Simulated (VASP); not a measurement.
# Surface energy: vacuum far too thin

Each of these inputs has this fault, where another one for the same material works. The last column compares the two results.

| Material | Functional | What happens |
|---|---|---|
| GaCo, slab | PBE | face levels off by up to 3.887 eV; surface energy, atoms not relaxed 1.794 in place of 1.863 J/m² |
| C, slab | PBE | surface energy, atoms not relaxed 4.049 in place of 6.748 J/m²; face levels off by up to 4.261 eV |
| SrO, slab | PBE | surface energy, atoms not relaxed 7.534 in place of 0.530 J/m²; face levels off by up to 7.616 eV |
| SnTe, slab | RPBE | face levels off by up to 6.706 eV; surface energy, atoms not relaxed 0.229 in place of 0.253 J/m² |
| Si, slab | PBE | face levels off by up to 5.105 eV; surface energy, atoms not relaxed 0.715 in place of 1.357 J/m² |
| Ge, slab | RPBE | face levels off by up to 5.392 eV; surface energy, atoms not relaxed 0.564 in place of 1.028 J/m² |
| Nb, slab | LDA | face levels off by up to 6.681 eV |
| InAs, slab | LDA | face levels off by up to 5.649 eV; surface energy, atoms not relaxed 0.441 in place of 0.997 J/m² |

The input for GaCo that works:

INCAR.step1:
```
  ALGO = Normal
  EDIFF = 1E-6
  ENCUT = 370
  GGA = PE
  ISMEAR = 1
  ISPIN = 2
  KPAR = 4
  LASPH = True
  LCHARG = False
  LMAXMIX = 4
  LORBIT = 11
  LREAL = False
  LWAVE = False
  MAGMOM = 0 2
  NELM = 120
  PREC = Accurate
  SIGMA = 0.1
```

INCAR.step2, as INCAR.step1 but for:
```
- MAGMOM = 0 2
+ DIPOL = 0.5 0.5 0.5
+ IDIPOL = 3
+ LDIPOL = True
+ LVACPOTAV = True
+ LVHAR = True
+ MAGMOM = 0 0 0 0 0 0 0 2 2 2 2 2 2 2
```

KPOINTS.step1:
```
Automatic mesh
0
Gamma
  6 7 45
  0 0 0
```

KPOINTS.step2:
```
Automatic mesh
0
Gamma
  6 7 1
  0 0 0
```

POSCAR.step1:
```
GaCo
1.0
    4.9888373103      0.0000000000      0.0000000000
    0.0000000000      4.0733686067      0.0000000000
   -1.6629457701      2.0366843034      1.1758802308
Ga Co
1 1
Direct
    0.5000000000      0.0000000000      0.0000000000
    0.0000000000      0.0000000000      0.0000000000
```

POSCAR.step2:
```
GaCo
1.0
    4.9888373103      0.0000000000      0.0000000000
    0.0000000000      4.0733686067      0.0000000000
    0.0000000000      0.0000000000     19.0552813856
Ga Co
7 7
Direct
    0.3333333333      0.2500000000      0.3148733350
    0.0000000000      0.7500000000      0.3765822233
    0.6666666667      0.2500000000      0.4382911117
    0.3333333334      0.7500000000      0.5000000000
    0.0000000000      0.2500000001      0.5617088883
    0.6666666667      0.7500000001      0.6234177767
    0.3333333334      0.2500000001      0.6851266650
    0.8333333333      0.2500000000      0.3148733350
    0.5000000000      0.7500000000      0.3765822233
    0.1666666667      0.2500000000      0.4382911117
    0.8333333334      0.7500000000      0.5000000000
    0.5000000000      0.2500000001      0.5617088883
    0.1666666667      0.7500000001      0.6234177767
    0.8333333334      0.2500000001      0.6851266650
```

Commands (each step's output is kept before the next begins):
```
cat potpaw_PBE.64/Ga_d/POTCAR potpaw_PBE.64/Co/POTCAR > POTCAR
cp INCAR.step1 INCAR
cp KPOINTS.step1 KPOINTS
cp POSCAR.step1 POSCAR
mpirun -np 4 vasp_std > vasp.out
rm WAVECAR CHG
cp INCAR.step2 INCAR
cp KPOINTS.step2 KPOINTS
cp POSCAR.step2 POSCAR
mpirun -np 4 vasp_std > vasp.out
```

Vacuum (Å): 12 becomes 2.

The working inputs serve as the yardstick here. Their own meshes and cutoffs needn't be converged.

Timing: 24 timed runs behind this needed 8.2 s to 2.1 h of wall time each (median 71 s), on 4 to 8 MPI ranks of various AMD EPYC and Intel Xeon processors. Among them: PBE relaxation (4 runs, 8 to 20 atoms), 13 min to 2.1 h each on 4 to 8 MPI ranks; LDA relaxation (2 runs, 13 to 20 atoms), 29 to 31 min each on 8 MPI ranks; RPBE relaxation (2 runs, 16 to 20 atoms), 42 to 82 min each on 8 MPI ranks. Each time covers all that its run computed. The hosts were shared, so the times are rough.
